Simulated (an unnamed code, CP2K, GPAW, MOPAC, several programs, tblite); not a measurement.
**ZnCu₂GeS₄ (I-42m) from semi-empirical methods to plane-wave DFT**

ZnCu₂GeS₄ (I-42m) from a database of computed structures, relaxed with r2SCAN in the unnamed code, was computed with several methods. It is tetragonal, I-42m (No. 121); a = 5.280 Å, c = 10.627 Å in the conventional setting, 18.52 Å³ an atom. Zn has 4 S at 2.35 Å; Cu has 4 S at 2.28 Å; Ge has 4 S at 2.26 Å; S has 1 Ge at 2.26 Å and 2 Cu at 2.28 Å and 1 Zn at 2.35 Å. No spin polarisation and no zero-point or thermal motion.

Space group I-42m (No. 121). a = 5.280 Å, b = 5.280 Å, c = 10.627 Å, α = 90.00°, β = 90.00°, γ = 90.00°
```tsv
atom	site	symmetry	x	y	z
Zn	2a	-42m	0.0000	0.0000	0.0000
Cu	4d	-4..	0.5000	0.0000	0.2500
Ge	2b	-42m	0.5000	0.5000	0.0000
S	8i	..m	0.7422	0.7422	0.1269
```

Gaps and times are for a single point on this cell; volume and bulk modulus come from each method's own relaxation or energy curve at fixed shape, which is too stiff where a cell has free coordinates or axes. Times are rough, from shared hosts (Arm Neoverse V2), and each method has its own mesh and cell size. A dagger marks a closed or tiny gap in a crystal that DFT finds insulating: a failure of the method or a wrong SCF state. A double dagger marks a value from a curve with shape and coordinates held. PM6 (MOPAC): levels, charges or heat of formation failed a check of plausibility, so no values are given. PM6 (MOPAC), PM7 (MOPAC), GFN1-xTB (tblite), GFN2-xTB (tblite) treat a cluster of cells at its zone centre, which samples few k points: where these miss a band edge, the gap comes out too large for that reason alone. Gaps from k meshes are read at a limited set of points (mesh, symmetry points, PBE's band edges), so each method's own least gap may be somewhat smaller. xTB and the PM methods were fitted mostly to molecules, and can miss a solid's gap by electronvolts. Minimal bases can be far off for gaps. GLLB-SC's gap includes the derivative discontinuity. d marks a direct gap, i an indirect one (no mark: not told apart), a dash a value that wasn't computed or didn't pass its checks.

```json
{"method": "GFN1-xTB (tblite)", "kind": "tight binding", "gap (eV)": "0.40", "own volume (Å³/atom)": "19.58‡", "bulk modulus (GPa)": "84‡", "atoms computed": "64", "processor time": "–"}
{"method": "GFN2-xTB (tblite)", "kind": "tight binding", "gap (eV)": "0.47", "own volume (Å³/atom)": "19.77‡", "bulk modulus (GPa)": "45‡", "atoms computed": "64", "processor time": "–"}
{"method": "light PBE (260 eV, its own mesh)", "kind": "light plane-wave", "gap (eV)": "0.58 d", "own volume (Å³/atom)": "–", "bulk modulus (GPa)": "–", "atoms computed": "8", "processor time": "11 s"}
{"method": "PBE/SZV (CP2K)", "kind": "small basis", "gap (eV)": "0.00†", "own volume (Å³/atom)": "19.64‡", "bulk modulus (GPa)": "93‡", "atoms computed": "8", "processor time": "–"}
{"method": "PM7 (MOPAC)", "kind": "semi-empirical", "gap (eV)": "5.45", "own volume (Å³/atom)": "18.51‡", "bulk modulus (GPa)": "84‡", "atoms computed": "64", "processor time": "–"}
{"method": "PBE", "kind": "semilocal", "gap (eV)": "0.46 d", "own volume (Å³/atom)": "19.11", "bulk modulus (GPa)": "74‡", "atoms computed": "8", "processor time": "65 s"}
{"method": "PBE/DZVP (CP2K)", "kind": "small basis", "gap (eV)": "0.45 d", "own volume (Å³/atom)": "19.28‡", "bulk modulus (GPa)": "74‡", "atoms computed": "8", "processor time": "–"}
{"method": "GLLB-SC (GPAW)", "kind": "model potential", "gap (eV)": "1.51", "own volume (Å³/atom)": "–", "bulk modulus (GPa)": "–", "atoms computed": "8", "processor time": "–"}
{"method": "r2SCAN", "kind": "semilocal", "gap (eV)": "0.78 d", "own volume (Å³/atom)": "18.52", "bulk modulus (GPa)": "85‡", "atoms computed": "8", "processor time": "2 min"}
{"method": "PM6 (MOPAC)", "kind": "semi-empirical", "gap (eV)": "–", "own volume (Å³/atom)": "–", "bulk modulus (GPa)": "–", "atoms computed": "64", "processor time": "–"}
```

Against r2SCAN (0.78 eV) and with closed or daggered gaps left aside, the nearest gap at the points sampled is that of light PBE (260 eV, its own mesh) (-0.20 eV) and the farthest that of PM7 (MOPAC) (+4.67 eV). r2SCAN is only a yardstick of convenience: semilocal gaps usually lie below measured ones, which GLLB-SC and hybrids aim to mend.

Volumes against r2SCAN's: PBE +3.2 %.

The runs are scalar-relativistic, without spin-orbit coupling.
